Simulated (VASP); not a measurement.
**NbB2: relaxation of cell and atoms with PBEsol**

The system is NbB2.

```xyz
3
Lattice="3.0860 0.0000 0.0000 -1.5430 2.6726 0.0000 0.0000 0.0000 3.3060" Properties=species:S:1:pos:R:3 pbc="T T T"
Nb    0.0000    0.0000    0.0000
B     0.0000    1.7817    1.6530
B     1.5430    0.8909    1.6530
```

```json
{"Program": "VASP 6.6.1", "Task": "relaxation of cell and atoms", "Functional": "PBEsol", "Potentials or basis": "VASP PAW PBE potentials, release 64 (Nb_sv, B)", "Cutoff": "520 eV", "k mesh": "15 × 15 × 12", "Occupations": "gaussian, width 1 eV", "Spin": "no spin polarisation", "Further INCAR settings": "ALGO = Fast; EDIFF = 1e-07; IBRION = 2; EDIFFG = -0.002; NSW = 80; ISIF = 3"}
```

| Quantity | Value |
| --- | --- |
| Relaxed volume | 9.15 Å³/atom |
| Relaxed cell | a = 3.092 Å, b = 3.092 Å, c = 3.317 Å, α = 90.00°, β = 90.00°, γ = 120.00° |
| Space group after relaxing (to 0.05 Å) | P6/mmm (No. 191) |
| Energy gained by relaxing | 0.4 meV/atom |
| Ionic steps | 12 |
| Pressure after relaxing | 0.0 GPa |
| Band gap on the k mesh | none (metal or under the smearing width) |

The path:
```csv
step,energy change (eV),largest force (eV/Å),pressure (GPa),volume (Å³)
1,0.0000,0.0000,2.00,27.27
2,0.0012,0.0000,-2.79,27.72
3,-0.0011,0.0000,-0.01,27.45
4,-0.0011,0.0000,0.02,27.45
5,-0.0012,0.0000,0.04,27.45
6,-0.0012,0.0000,0.04,27.45
7,-0.0012,0.0000,0.04,27.45
8,-0.0012,0.0000,0.03,27.45
9,-0.0012,0.0000,0.04,27.45
10,-0.0012,0.0000,0.04,27.45
11,-0.0012,0.0000,-0.04,27.46
12,-0.0012,0.0000,-0.01,27.45
```

Final structure:
```
CELL_PARAMETERS angstrom
3.09160 0.00000 0.00000
-1.54580 2.67741 0.00000
0.00000 0.00000 3.31652
ATOMIC_POSITIONS crystal
Nb 0.00000 0.00000 0.00000
B 0.33333 0.66667 0.50000
B 0.66667 0.33333 0.50000
```

Levels at points of the mesh, in eV from the Fermi level:
| k point | band 7 | band 8 | band 9 | band 10 | band 11 | band 12 |
| --- | --- | --- | --- | --- | --- | --- |
| (0.00, 0.00, 0.00) | -4.20 | -4.20 | -3.07 | 1.39 | 1.39 | 3.26 |
| (0.00, 0.00, 0.50) | -1.83 | -1.83 | -1.63 | -1.63 | -1.07 | -1.07 |

Run time: 6.7 min on 1 thread of AMD EPYC 9R14 (Zen 4), with other jobs on the host, peak memory 0.18 GiB.

Caveat: the PAW data sets were made with another functional, which shifts forces and pressure a little. Zero-point motion and thermal expansion aren't in these numbers.
